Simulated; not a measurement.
Does KCaF3 in Pm-3m form from CaF2 and KF?

Plane-wave DFT with scalar-relativistic PAW potentials, cutoff 420 eV, Γ-centred meshes chosen by cell and gap, Gaussian smearing with energies taken to zero width. Every cell was relaxed (cell and atoms) in a run of its own, within the symmetry of its start. Functional: PBE.

The ternary relaxed to Pm-3m, 5 atoms in the computed cell, a = 4.478 Å; sites (symmetry × multiplicity) K m-3m × 1, Ca m-3m × 1, F 4/mm.m × 3.

Total energies hold large constants for each element; a whole number of eV per atom of each element is taken off below, which cancels in a balanced reaction.

| compound | lowest structure computed | structures tried | V (Å³/atom) | gap on mesh (eV) | E (eV per formula unit, common shift removed) |
| --- | --- | --- | --- | --- | --- |
| KCaF3 | Pm-3m | 1 | 17.96 | 6.16 | -15.5835 |
| CaF2 | Fm-3m | 7 | 13.95 | 7.14 | -10.8108 |
| KF | Fm-3m | 4 | 19.91 | 5.96 | -4.8030 |

**Question.** Balance the reaction and work out its energy at 0 K.

**Answer.** The balance is CaF2 + KF → KCaF3. ΔE = 0.030 eV per formula unit, 6.0 meV/atom, and the volume changes by 9.9 %. This form of the ternary lies above these binaries, so at 0 K it is at best metastable, by at least this much: a few tens of meV per atom are within reach of entropy at synthesis temperatures (k_BT is 86 meV at 1000 K), though mixing entropy favours a disordered solid solution, not this ordered cell. Against the elements it is bound by 3.43 eV/atom, many times the size of this reaction energy: the binaries together are bound more strongly still, and stability is decided by the small difference. A lower form of a binary that wasn't tried would raise the value, and a lower form of the ternary would lower it.

Run times: 6 timed runs behind this needed 1.3 to 4.7 s of wall time each (median 4.1 s), on 1 to 4 threads of various Arm Neoverse and Intel Xeon processors (where recorded). Launch command of the longest: `dft run input.yaml --threads 2 --pin off --max-ram 5120MiB --backend cpu --events-out ev --progress --plain --runs-dir out`. Some hosts were shared, and the program was a development build.
